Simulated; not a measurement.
ScIn under changes of volume

One of the cells (22.353 Å³/atom); the others are scaled copies at fixed shape and fractional positions:

```
CELL_PARAMETERS angstrom
3.19494 0.00000 0.00000
0.00000 3.19494 0.00000
0.00000 0.00000 4.37974
ATOMIC_POSITIONS crystal
In 0.50000 0.50000 0.50000
Sc 0.00000 0.00000 0.00000
```

The cell comes from a database or a generator and needn't be the stable form of this composition.

| Quantity | Value |
| --- | --- |
| Program | unnamed code |
| Functional | PBE |
| Potentials or basis | built-in PAW |
| Cutoff | 420 eV (not typed: the program's choice for these potentials) |
| k mesh | 8 × 8 × 6 |
| Occupations | fermi-dirac, width 0.05 eV |
| Spin | no spin polarisation |

```csv
volume (Å³/atom),energy over the lowest point (meV/atom),pressure (GPa)
21.012,26.08,5.7
21.459,12.71,3.9
21.906,?,?
22.353,0.13,0.8
22.801,0.00,-0.6
23.248,3.40,-1.8
23.695,9.94,-2.8
```

Q: What does the run at 21.906 Å³/atom give?

A: Energy over the lowest point 4.22 meV/atom; pressure 2.2 GPa.

Worked out: A Birch-Murnaghan fit of order 3 (a polynomial in V^(-2/3)) to the other rows has its minimum at 22.59 Å³/atom with B0 = V·E''(V) = 67 GPa and B' = 4.5 at fixed shape and positions, which overstates the stiffness. It gives 4.22 meV/atom at 21.906 Å³/atom, against the run's 4.22, and -dE/dV = 2.2 GPa, against 2.2.

Energies are extrapolated to zero smearing.

Timing: 7 timed runs behind this (PBE single point; inputs of 2 atoms) took 1.9 to 2.8 s of wall time each (median 2.1 s), on 2 threads of Arm Neoverse N1. Launch command: `dft run input.yaml --threads 2 --pin off --max-ram 5120MiB --backend cpu --events-out ev --progress --plain --runs-dir out`. The hosts were shared, so the times are rough. The program was a development build.
